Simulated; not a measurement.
**HfB: strain energy, fitted**

HfB, Fm-3m, a = 4.788 Å. The structure is a COD entry; whether it is the stable form wasn't checked. The program: PBEsol, PAW, 420 eV, Γ-centred 16×16×12 mesh on 4 atoms, Gaussian smearing 0.10 eV; no spin polarisation. Series: shear of c along a, cell held, atoms fixed by symmetry; x is the strain in per cent (engineering shear). The axes a, b, c are those of the computed cell (3.386, 3.386, 4.788 Å), along [1 1 0], [-1 1 0], [0 0 1] of the cell named above. y is the free energy over the unstrained cell, V0 = 13.720 Å³/atom. Symmetry makes y even in x.

| x (%) | y (meV/atom) |
| --- | --- |
| 0.0 | 0.00 |
| 1.5 | 0.58 |
| 3.0 | 2.35 |
| 4.5 | 5.27 |
| 6.0 | 9.32 |
| 9.0 | ? |

Task: Fit y = c2 x² + c4 x⁴ to the other rows, turn c2 into a modulus, and predict the missing energy.

Result: Least squares on the rows shown. y = 0.26178 x² − 7.9922×10⁻⁵ x⁴. In eV per unit strain² c2 is 2.618; this is the shear stiffness (E = ½ C V0 γ²): 2 × 2.618 × 160.2 / (13.720) = 61 GPa. At x = 9.0 the fit asked for gives 20.68 meV/atom. The run gave 20.44 meV/atom, so the fit is 0.24 meV/atom too high, 1.2 % of the span of the series, against an rms of 0.004 meV/atom on the fitted rows. The row lies outside the fitted range. With a term in x⁶ added, a fit to the same known rows predicts 20.23 meV/atom, which misses by about as much or more on the other side: the known rows don't fix the higher terms.

Spin–orbit coupling is left out, which can shift energies with elements as heavy as these.

Cost: 6 of the runs behind this (PBEsol single point; inputs of 4 atoms) needed 47 s to 3 min of wall time each (median 2.2 min), on one thread of Arm Neoverse N1. Launch command: `dft run input.yaml --threads 1 --pin off --max-ram 2560MiB --backend cpu --events-out ev --progress --plain --runs-dir out`. The hosts were shared, so the times are rough. The program was a development build.
